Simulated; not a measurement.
AlGaN2: a film clamped to a substrate

Theory: DFT r2SCAN, scalar-relativistic, plane waves, PAW. The runs took a 500 eV cutoff, a Γ-centred 12×12×6 mesh and Gaussian smearing (0.05 eV). No spin polarisation. Energies are free energies at this smearing, counted from the undisturbed cell; pressure is positive in compression.

The starting cell (as given, not relaxed at this level; it stands at -0.4 GPa, and it needn't be the usual structure):

```
Al Ga N
1.0
     3.14528    0.00000    0.00000
    -1.57264    2.72389    0.00000
     0.00000    0.00000    5.09689
Al Ga N
1 1 2
Cartesian
  3.1453 0.0000 5.0931
  1.5726 0.9080 2.5340
  1.5726 0.9080 0.5699
  3.1453 0.0000 3.2017
```

The cell (4 atoms, V0 = 43.67 Å³) is strained by p along both x and y and by q along z, fractional coordinates fixed. τp = (1/V0) ∂E/∂p = (σxx + σyy)(1 + p)(1 + q) and τq = (1/V0) ∂E/∂q = σzz(1 + p)², with tension positive.

| p | q | ΔE (meV/atom) | τp (GPa) | τq (GPa) |
| --- | --- | --- | --- | --- |
| 0.000 | 0.000 | 0.00 | 0.88 | 0.33 |
| -0.025 | 0.000 | 23.75 | -29.87 | -3.08 |
| 0.025 | 0.000 | 23.29 | 25.54 | 3.41 |
| 0.000 | -0.025 | 10.13 | -2.54 | -12.67 |
| 0.000 | 0.025 | 9.90 | 3.94 | 10.92 |

Problem. Get the second derivatives of the energy density.

Solution. Central differences give A = ∂τp/∂p = 1108 GPa (C11 + C22 + 2 C12), C = ∂τq/∂q = 472 GPa (C33) and the cross term B = ∂τq/∂p = 130 GPa (C13 + C23); ∂τp/∂q = 130 GPa must equal B, and any difference shows higher-order terms. The ions are clamped.

Problem. A film of this crystal grows with z along the normal on a substrate that imposes p. How does its thickness respond, and what does the misfit cost?

Solution. Count p and q from the stress-free cell. A free surface needs τq = 0, so q = −(B/C) p = -0.28 p. The energy density left is (A − B²/C) p²/2 = M p², with the biaxial modulus M = 536 GPa; a misfit of 1 % costs 3.65 meV/atom, against 3.78 meV/atom if the thickness were held.

At p = -0.050 the energies along q are 178.1 (q = -0.050), 129.0 (q = -0.025), 105.9 (q = 0.000), 104.0 (q = 0.025), 119.4 (q = 0.050) meV/atom.

Problem. Does the linear rule hold at this misfit?

Solution. A parabola through the lowest point and its neighbours has its minimum at q = 0.015, 102.6 meV/atom. With the stress left in the starting cell, τp0 and τq0, linear elasticity gives q = −(τq0 + Bp)/C = 0.013 and E = V0(τp0 p + τq0 q + Ap²/2 + Bpq + Cq²/2)/N = 88.6 meV/atom. The energies differ by more than a tenth, so the quadratic law fails here: the gap holds the anharmonic part, with some error from the wide steps. Cubic terms also shift the vertex of so wide a parabola.

Forces appear on the atoms along this scan, and letting them relax would lower the energy and soften the response.

Both in-plane and axial strain meet a stiff response, as expected of a tetrahedral network of short, strongly polar covalent Al-N and Ga-N bonds. The coupling between them is weak, however: a thickness response of -0.28 p is clearly smaller in magnitude than wurtzite nitrides are known to show. The likely cause is the fixed fractional coordinates. In a real film the nitrogen sublattice shifts along z against the cations, trading bond stretching for easier angle bending, which raises the cross term and lowers C33. Relaxation would therefore strengthen the thickness response even as it reduces the misfit energy.

The stresses also show that the lattice stiffens in compression and softens in tension, along both directions, because overlap repulsion rises steeply as bonds shorten while the attraction weakens as they stretch. This is why the harmonic estimate of 88.6 meV/atom falls below the scanned 102.6 meV/atom. For a film under large tensile misfit the same law would probably err the other way.

Time and hardware: 25 of the runs behind this (r2SCAN single point; inputs of 4 atoms) took 22 to 41 s of wall time each (median 28 s), on one thread of Arm Neoverse V2 or Intel Xeon at 2.5 GHz (Skylake/Cascade Lake). Launch command: `dft run input.yaml --threads 1 --pin off --max-ram 2560MiB --backend cpu --events-out ev --progress --plain --runs-dir out`. The hosts were shared with other jobs. The program was a development build.
